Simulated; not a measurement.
Crystal: FeSb.

```
Sb Fe
1.0
     4.06000    0.00000    0.00000
    -2.03000    3.51606    0.00000
     0.00000    0.00000    5.13000
Sb Fe
2 2
Cartesian
  2.0300 1.1720 3.8475
  0.0000 2.3440 1.2825
  0.0000 0.0000 2.5650
  0.0000 0.0000 0.0000
```

Base run:

```yaml
Program: an electronic-structure code
Functional: PBEsol
Potentials_or_basis: all-electron LAPW, scalar-relativistic
Cutoff: 263 eV
Density_cutoff: 1054 eV
Basis_error_allowed: 0.002 eV/atom
k_mesh: 8 × 8 × 5
Occupations: fermi-dirac, width 0.05 eV
Spin: collinear spin, ferromagnetic start
Starting_moments: "[0.0, 0.0, 3.0, 3.0] μB"
```

Its results: pressure -9.1 GPa; net moment 3.00 μB per cell; site moments Sb -0.08; Fe +1.63 μB.

**Question.** The run is repeated on the same cell with these changes: functional from PBEsol to LDA. What comes out?

**Answer.** Pressure -13.3 GPa; net moment 2.67 μB per cell; site moments Sb -0.07; Fe +1.44 μB.

LDA binds more tightly than PBEsol, so the same cell stands under less pressure.

Caveats: only a ferromagnetic start was run, and an antiferromagnetic order may lie lower in energy.

Not every run made on this cell is shown here.

Wall time of the runs with 4 atoms in the input: LDA band structure, 35 s; PBEsol band structure, 36 s. They ran on 4 threads of Arm Neoverse V2. The times give a sense of scale, and aren't a controlled comparison. The hosts were shared with other jobs. The program was a development build.
